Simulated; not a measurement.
# Defects and dopants in CdTe

Calculated with a plane-wave PAW code (scalar-relativistic, PAW set soft_2), not measured. The host crystal, relaxed (Kohn–Sham gap 0.58 eV):

```
Cd Te
1.0
     0.00000    3.31002    3.31002
     3.31002    0.00000    3.31002
     3.31002    3.31002    0.00000
Cd Te
1 1
Direct
  0.00000 0.00000 0.00000
  0.25000 0.25000 0.25000
```

Atoms are relaxed in small periodic supercells at the host's cell. Formation energies are those of the neutral defect, with atoms from and to the elements' standard states and no corrections; they are left out where an element with a U changes, an open 4f shell is known to end too high at times, atoms moved far or the cell holds a carrier in a band. Distances are those to the atoms of the nearest element, out to 1.25 times the shortest (mean and range); atoms of other elements can lie among them. They are left out where the atom moved off its site or the cell is too small to hold the shell. Moments under 0.05 μB aren't shown.

| defect | method | host atoms | formation energy (eV) | moment on the added atom (μB) | nearest element, host → defect (Å) | notes |
| --- | --- | --- | --- | --- | --- | --- |
| Ga on a Cd site | PBE | 32 | – | 0.09 | 4 Te: 2.87 → 2.84 | c |
| Se on a Te site | PBE | 32 | -0.24 | – | 4 Cd: 2.87 → 2.73 | – |
| Sr on a Cd site | PBE | 32 | -1.61 | – | 4 Te: 2.87 → 3.15 | – |
| Y on a Cd site | PBE | 32 | – | – | 4 Te: 2.87 → 2.95 | a c d |
| In on a Cd site | PBE | 32 | – | 0.09 | 4 Te: 2.87 → 2.99 | c |
| Ba on a Cd site | PBE | 32 | -1.50 | – | 4 Te: 2.87 → 3.28 | – |
| La on a Cd site | PBE | 32 | – | – | 4 Te: 2.87 → 3.09 | a b c d |
| Lu on a Cd site | PBE | 32 | – | – | 4 Te: 2.87 → 2.90 | a b c d |
| Hg on a Cd site | PBE | 32 | 0.60 | – | 4 Te: 2.87 → 2.88 | – |

Notes: a, the moment set at the start was not kept; b, state may not be the lowest; c, the neutral cell holds a carrier in a band of the host; d, the odd electron ends without a moment, so a state with one unpaired electron may lie lower.

Among the PBE rows the formation energy rises in the order Sr on a Cd site (-1.61), Ba on a Cd site (-1.50), Se on a Te site (-0.24), Hg on a Cd site (0.60).

Caveats: atoms kept the symmetry of the start, so a distorted state could lie lower; small cells.

Cost: 31 of the runs behind this took 1.4 s to 5.9 min of wall time each (median 27 s), on 8 threads of Arm Neoverse V1 or Arm Neoverse V2. Among them: PBE cell relaxation (5 runs, 2 atoms), 1.7 to 2.3 s each; PBE phonon run (2 runs), 12 to 13 s each; PBE single point (5 runs, 32 atoms), 14 to 29 s each; PBE relaxation (14 runs, 32 atoms), 48 s to 5.9 min each. Launch command: `dft run input.yaml --threads 8 --pin off --max-ram 16384MiB --backend cpu --events-out ev --progress --plain --runs-dir out`. The times give a sense of scale, and aren't a controlled comparison. The machines were shared, and the program was a development build.
